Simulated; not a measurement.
HfO2: Se on an O site

Computed with a plane-wave PAW code (scalar-relativistic, PAW set soft_2): PBEsol, no spin polarisation, 420 eV cutoff, k-mesh 2×2×2 shifted by half a step.

The relaxed host crystal (Kohn–Sham gap 3.97 eV):

```yaml
crystal:
  lattice:
    - [5.09568, 0.00000, -0.00192]
    - [0.00000, 5.17706, 0.00000]
    - [-0.87839, 0.00000, 5.19689]
  atoms:
    - { symbol: Hf, position: [0.27715, 0.45705, 0.70818] }
    - { symbol: Hf, position: [0.72285, 0.95705, 0.79182] }
    - { symbol: Hf, position: [0.72285, 0.54295, 0.29182] }
    - { symbol: Hf, position: [0.27715, 0.04295, 0.20818] }
    - { symbol: O, position: [0.44713, 0.74182, 0.97999] }
    - { symbol: O, position: [0.55287, 0.24182, 0.52001] }
    - { symbol: O, position: [0.55287, 0.25818, 0.02001] }
    - { symbol: O, position: [0.44713, 0.75818, 0.47999] }
    - { symbol: O, position: [0.07123, 0.33734, 0.34088] }
    - { symbol: O, position: [0.92877, 0.83734, 0.15912] }
    - { symbol: O, position: [0.92877, 0.66266, 0.65912] }
    - { symbol: O, position: [0.07123, 0.16266, 0.84088] }
```

Supercell of 24 atoms, rows of the matrix [[1,0,1],[-1,1,0],[-1,-1,0]] times the cell vectors; Se on an O site at (0.447, 0.742, 0.980) in fractions of the cell above. Atoms are relaxed at the host's cell.

Distances from the Se atom (Å), by shell of the perfect crystal:

```csv
shell,perfect crystal,"relaxed, charge 0"
2 Hf,2.15 (2.14 to 2.16),2.40 (2.30 to 2.51)
2 Hf,2.23,2.40 (2.34 to 2.46)
2 O,2.54 (2.53 to 2.56),2.76 (2.68 to 2.83)
```

```json
{"charge": "0", "gap of the cell on the mesh (eV)": "3.20", "carriers": "none in the bands"}
```

On this mesh the host's own supercell has a gap of 4.31 eV.

Formation energy of the neutral defect: 8.23 eV, taking atoms from and to the elements' standard states (no corrections for gases), so it belongs to those chemical potentials alone.

Caveats: semilocal functionals make gaps too small, which shifts levels too; small supercell, so energies and levels can be off by tenths of an eV; only one start was made, so other minima are possible.

Run times: 4 of the runs behind this (inputs of 12 to 24 atoms) took 4.7 to 62 s of wall time each, on 8 threads of Arm Neoverse N1. Among them: PBEsol single point (24 atoms), 4.7 s; PBEsol cell relaxation (12 atoms), 55 s; PBEsol relaxation (24 atoms), 62 s. Launch command: `dft run input.yaml --threads 8 --pin off --max-ram 16384MiB --backend cpu --events-out ev --progress --plain --runs-dir out`. This isn't a like-for-like benchmark. The machines were shared with other jobs. The program was a development build.
